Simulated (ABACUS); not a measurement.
GeSe under changes of volume

One of the cells (22.567 Å³/atom); the others are scaled copies at fixed shape and fractional positions:

```xyz
8
Lattice="10.7900 0.0000 0.0000 0.0000 3.8200 0.0000 0.0000 0.0000 4.3800" Properties=species:S:1:pos:R:3 pbc="T T T"
Se    1.5969    0.9550    2.2031
Se    6.9919    0.9550    4.3669
Se    3.7981    2.8650    0.0131
Se    9.1931    2.8650    2.1769
Ge    9.4844    0.9550    0.4643
Ge    4.0894    0.9550    1.7257
Ge    6.7006    2.8650    2.6543
Ge    1.3056    2.8650    3.9157
```

```yaml
Program: ABACUS 3.10.1
Functional: PBE
Potentials_or_basis: PseudoDojo NC SR 0.4.1 PBE standard
Cutoff: 1184 eV
Density_cutoff: 4735 eV
Basis: plane waves
k_mesh: 3 × 7 × 6
Occupations: fermi-dirac, width 0.05 eV
Spin: no spin polarisation
```

| volume (Å³/atom) | energy over the lowest point (meV/atom) | pressure (GPa) | gap on the mesh (eV) | largest force (eV/Å) |
| --- | --- | --- | --- | --- |
| 21.213 | ? | ? | ? | ? |
| 21.664 | 38.43 | 6.2 | 0.54 | 0.505 |
| 22.115 | 23.16 | 4.6 | 0.59 | 0.361 |
| 22.567 | 12.06 | 3.2 | 0.63 | 0.262 |
| 23.018 | 4.74 | 2.0 | 0.67 | 0.184 |
| 23.469 | 0.83 | 0.8 | 0.71 | 0.148 |
| 23.921 | 0.00 | -0.2 | 0.75 | 0.212 |

What does the run at 21.213 Å³/atom give?

Energy over the lowest point 58.32 meV/atom; pressure 7.9 GPa; gap on the mesh 0.49 eV; largest force 0.670 eV/Å.

Worked out: A Birch-Murnaghan fit of order 3 (a polynomial in V^(-2/3)) to the other rows has its minimum at 23.82 Å³/atom with B0 = V·E''(V) = 53 GPa and B' = 4.3 at fixed shape and positions, which overstates the stiffness. It gives 58.32 meV/atom at 21.213 Å³/atom, against the run's 58.32, and -dE/dV = 7.9 GPa, against 7.9. A straight line through the other rows of the gap, of slope 2.09 eV per unit of ln V, extrapolates to 0.50 eV, against the run's 0.49.

Energies are extrapolated to zero smearing.

Caveats: an odd mesh through Γ misses points on the zone boundary, where band edges often lie. Spin-orbit coupling on Ge, Se is left out.

Run times: 7 timed runs behind this (PBE equation of state; inputs of 8 atoms) took 2.1 to 2.5 min of wall time each (median 2.3 min), on 4 MPI ranks of Intel Xeon 6975P-C (Granite Rapids). Launch command: `OMP_NUM_THREADS=1 mpirun -np 4 abacus > log`. The hosts were shared, so the times are rough.
